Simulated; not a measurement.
# Elastic constants of TiPd: input and output

These are results of DFT PBEsol, scalar-relativistic, plane waves, PAW, not measurements.

Launched with:
```bash
dft run input.yaml --threads 1 --pin off --max-ram 3072MiB --backend cpu --events-out ev --progress --plain --runs-dir out
```

Input (bare energies are in eV):
```yaml
crystal:
  lattice:
    - [3.1353695666, 0.0, 0.0]
    - [0.0, 3.1353695666, 0.0]
    - [0.0, 0.0, 3.1353695666]
  atoms:
    - { symbol: Ti, position: [0.5, 0.5, 0.5] }
    - { symbol: Pd, position: [0.0, 0.0, 0.0] }
basis:
  ecutwfc: 420
kpoints:
  mp_grid: { grid: [14, 14, 14] }
hamiltonian:
  xc: pbesol
scf:
  occupations: { method: fermi_dirac, width: 0.15 }
output:
  forces: true
  stress: true
  eigenvalues: true
elastic:
  mode: relaxed_ion
  amplitude: 0.005
```

From the output:
```
--- Elastic constants: 2 strain directions × 4 members + reference (group order 48) ---
  dense FFT box of the reference and of every strained cell: 24×24×24
  strains applied: 11, 23; error gains: componentwise 1.00 (the most a stress slope's error grows in a printed constant), spectral 1.73 (1 for all six strains in a standard setting)
  C = ∂σ_k/∂η_j (tension-positive GPa; Voigt order 11 22 33 23 13 12):
       144.834    179.154    179.154     -0.000     -0.000     -0.000
       179.154    144.834    179.154     -0.000     -0.000     -0.000
       179.154    179.154    144.834     -0.000     -0.000     -0.000
         0.000     -0.000     -0.000     53.338      0.000      0.000
         0.000      0.000     -0.000      0.000     53.338     -0.000
        -0.000     -0.000     -0.000      0.000      0.000     53.338
  reference stress σ⁰ (GPa):      0.003      0.003      0.003      0.000     -0.000      0.000
  C* (energy form; C + prestress term) asymmetry max|C*_kj − C*_jk| = 5.684e-14 GPa — a small one proves nothing (zero by symmetry where the batch's group is 432, −43m or m−3m); a large one is finite-difference/SCF noise where every solve ...
  moduli (Voigt/Reuss/Hill, GPa): K = 167.71/167.71/167.71   G = 25.14/-82.91/-28.89   E = -91.94   ν = 0.591
  mechanically stable: NO (min eigenvalue of sym C = -34.32 GPa)
  strain η (Voigt 11):  stress-route row diagonal C_11 = 144.83 GPa, energy-path curvature d²(F+E_count+ΔE)/dδ²/Ω₀ = 144.90 GPa
    cells at ±δ against ±2δ: C11 144.80 and 144.71 GPa, apart by 0.05 % of the column's largest entry
         δ    σ_11 (GPa) F (eV) n_scf n_hpsi n_pw
    -1.000e-2      -1.4670       -9381.6171579       9  105908    624   relax 0 steps, max|allowed force component| 3.75e-30 eV/Å
    -5.000e-3      -0.7265       -9381.6182091       4   84782    624   relax 0 steps, max|allowed force component| 5.92e-31 eV/Å
     5.000e-3       0.7215       -9381.6182042       6  103078    624   relax 0 steps, max|allowed force component| 9.27e-30 eV/Å
     1.000e-2       1.4273       -9381.6171696       8   91743    624   relax 0 steps, max|allowed force component| 0.00e0 eV/Å
  strain η (Voigt 23):  stress-route row diagonal C_44 = 53.34 GPa, energy-path curvature d²(F+E_count+ΔE)/dδ²/Ω₀ = 53.44 GPa
    cells at ±δ against ±2δ: C44 53.35 and 53.37 GPa, apart by 0.04 % of the column's largest entry
         δ    σ_23 (GPa) F (eV) n_scf n_hpsi n_pw
    -1.000e-2      -0.5337       -9381.6180421       7  156366    624   relax 0 steps, max|allowed force component| 1.72e-28 eV/Å
    -5.000e-3      -0.2667       -9381.6184268       6  176364    624   relax 0 steps, max|allowed force component| 0.00e0 eV/Å
     5.000e-3       0.2667       -9381.6184268       6  174453    624   relax 0 steps, max|allowed force component| 2.37e-29 eV/Å
     1.000e-2       0.5337       -9381.6180421       6  126105    624   relax 0 steps, max|allowed force component| 8.36e-29 eV/Å
```

It took 94 s on 1 thread of Arm Neoverse V2, with other jobs on the host, peak memory 0.54 GiB.

In a metal, frequencies and elastic constants depend on the k mesh and the smearing, soft modes and shear constants most.

As the tensor has a negative eigenvalue, the Reuss and Hill moduli of a polycrystal, and E and ν formed from them, have no physical meaning here.